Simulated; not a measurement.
Before relaxation, 1 RuO4 a cell, tilted, over a bridge H-H site (Si$_{3}$N$_{4}$, P6_3/m (No. 176), (1 0 0) face):

```
CELL_PARAMETERS angstrom
5.82274 0.00000 0.00000
0.00000 7.61868 0.00000
0.00000 0.00000 30.54170
ATOMIC_POSITIONS crystal
Si 0.12554 0.47095 0.33778
Si 0.62554 0.47095 0.33778
N 0.37555 0.00000 0.35352
N 0.87555 0.00000 0.35352
N 0.37554 0.36491 0.35426
N 0.87554 0.36491 0.35426
N 0.12554 0.67991 0.36071
N 0.62554 0.67991 0.36071
Si 0.37554 0.79014 0.37538
Si 0.87554 0.79014 0.37538
Si 0.37554 0.18080 0.38793
Si 0.87554 0.18080 0.38793
N 0.12554 0.18500 0.41908
N 0.62554 0.18500 0.41908
N 0.37139 0.81016 0.43211
N 0.87139 0.81016 0.43211
Si 0.12190 0.81850 0.46336
Si 0.62190 0.81850 0.46336
Si 0.12480 0.21226 0.47580
Si 0.62480 0.21226 0.47580
N 0.37474 0.32246 0.49128
N 0.87474 0.32246 0.49128
N 0.12276 0.63750 0.49838
N 0.62276 0.63750 0.49838
N 0.12531 0.00214 0.49598
N 0.62531 0.00214 0.49598
Si 0.37319 0.53186 0.51365
Si 0.87319 0.53186 0.51365
O 0.11177 0.48288 0.28350
O 0.61177 0.48288 0.28350
H 0.26207 0.49440 0.26953
H 0.76207 0.49440 0.26953
H 0.47978 0.01510 0.32703
H 0.97978 0.01510 0.32703
H 0.09547 0.98344 0.52839
H 0.59547 0.98344 0.52839
O 0.38597 0.51831 0.56808
O 0.88597 0.51831 0.56808
H 0.23510 0.50688 0.58182
H 0.73510 0.50688 0.58182
Ru 0.84270 0.64153 0.67213
O 0.57623 0.55705 0.68261
O 0.99421 0.65650 0.71994
O 0.81523 0.84567 0.64945
O 0.98510 0.50688 0.63650
```

Computed with an electronic-structure code, DFT PBE+D3(BJ), scalar-relativistic, plane waves, PAW. Plane waves to 420 eV, a k mesh through Γ of 3×2×1 on the computed 45-atom cell and Gaussian smearing (0.05 eV); no spin polarisation. The cell repeats along c with a dipole correction in the vacuum.

Atoms 1, 2, 3, 4, 5, 6, 7, 8, 9, 10, 11, 12, 13, 14 (counted from 1) are held. The cell is fixed. Force threshold 0.04 eV/Å.

```tsv
step	E − E_final (eV)	largest force (eV/Å)
1	0.789	1.687
2	0.514	0.680
3	0.414	0.271
4	0.367	0.233
5	0.335	0.120
6	0.315	0.371
7	0.294	0.286
8	0.273	0.268
9	0.257	0.273
10	0.245	0.175
11	0.232	0.153
12	0.218	0.142
13	0.203	0.074
14	0.187	0.111
15	0.170	0.139
16	0.152	0.153
17	0.134	0.075
18	0.125	0.533
19	0.103	0.132
20	0.093	0.158
21	0.084	0.163
22	0.078	0.144
23	0.073	0.268
24	0.068	0.347
25	0.063	0.404
26	0.053	0.402
27	0.040	0.331
28	0.026	0.232
29	0.014	0.202
30	0.007	0.192
```

(1) What is the final structure?

The end is the local minimum or symmetric point that this start leads to. The slab is only 5.4 Å thick, so the energy isn't converged with thickness.

## Answers

(1)
```yaml
crystal:
  lattice:
    - [5.82274, 0.00000, 0.00000]
    - [0.00000, 7.61868, 0.00000]
    - [0.00000, 0.00000, 30.54170]
  atoms:
    - { symbol: Si, position: [0.12554, 0.47095, 0.33778] }
    - { symbol: Si, position: [0.62554, 0.47095, 0.33778] }
    - { symbol: N, position: [0.37555, 0.00000, 0.35352] }
    - { symbol: N, position: [0.87555, 0.00000, 0.35352] }
    - { symbol: N, position: [0.37554, 0.36491, 0.35426] }
    - { symbol: N, position: [0.87554, 0.36491, 0.35426] }
    - { symbol: N, position: [0.12554, 0.67991, 0.36071] }
    - { symbol: N, position: [0.62554, 0.67991, 0.36071] }
    - { symbol: Si, position: [0.37554, 0.79014, 0.37538] }
    - { symbol: Si, position: [0.87554, 0.79014, 0.37538] }
    - { symbol: Si, position: [0.37554, 0.18080, 0.38793] }
    - { symbol: Si, position: [0.87554, 0.18080, 0.38793] }
    - { symbol: N, position: [0.12554, 0.18500, 0.41908] }
    - { symbol: N, position: [0.62554, 0.18500, 0.41908] }
    - { symbol: N, position: [0.37347, 0.80819, 0.43218] }
    - { symbol: N, position: [0.87335, 0.80920, 0.43222] }
    - { symbol: Si, position: [0.12359, 0.81676, 0.46348] }
    - { symbol: Si, position: [0.62350, 0.81671, 0.46353] }
    - { symbol: Si, position: [0.12536, 0.21318, 0.47571] }
    - { symbol: Si, position: [0.62500, 0.21294, 0.47581] }
    - { symbol: N, position: [0.37492, 0.32293, 0.49129] }
    - { symbol: N, position: [0.87505, 0.32281, 0.49103] }
    - { symbol: N, position: [0.12462, 0.63756, 0.49901] }
    - { symbol: N, position: [0.62466, 0.63713, 0.49884] }
    - { symbol: N, position: [0.12430, 0.00228, 0.49567] }
    - { symbol: N, position: [0.62288, 0.00198, 0.49593] }
    - { symbol: Si, position: [0.37499, 0.53162, 0.51442] }
    - { symbol: Si, position: [0.87478, 0.53120, 0.51424] }
    - { symbol: O, position: [0.11144, 0.48303, 0.28350] }
    - { symbol: O, position: [0.61140, 0.48299, 0.28350] }
    - { symbol: H, position: [0.26163, 0.49432, 0.26950] }
    - { symbol: H, position: [0.76160, 0.49438, 0.26949] }
    - { symbol: H, position: [0.48167, 0.01486, 0.32727] }
    - { symbol: H, position: [0.98153, 0.01490, 0.32725] }
    - { symbol: H, position: [0.15919, 0.98527, 0.52813] }
    - { symbol: H, position: [0.63692, 0.98295, 0.52888] }
    - { symbol: O, position: [0.39092, 0.51653, 0.56855] }
    - { symbol: O, position: [0.88915, 0.51297, 0.56833] }
    - { symbol: H, position: [0.24397, 0.49925, 0.58335] }
    - { symbol: H, position: [0.73961, 0.50315, 0.58267] }
    - { symbol: Ru, position: [0.00878, 0.94156, 0.62268] }
    - { symbol: O, position: [0.77140, 0.92227, 0.59031] }
    - { symbol: O, position: [0.96676, 0.10545, 0.65953] }
    - { symbol: O, position: [0.24134, 0.99150, 0.59085] }
    - { symbol: O, position: [0.05649, 0.74898, 0.64918] }
```

Cost: 1 run of about 95 core-minutes, on Intel Xeon Platinum 8259CL (Skylake/Cascade Lake) (shared hosts).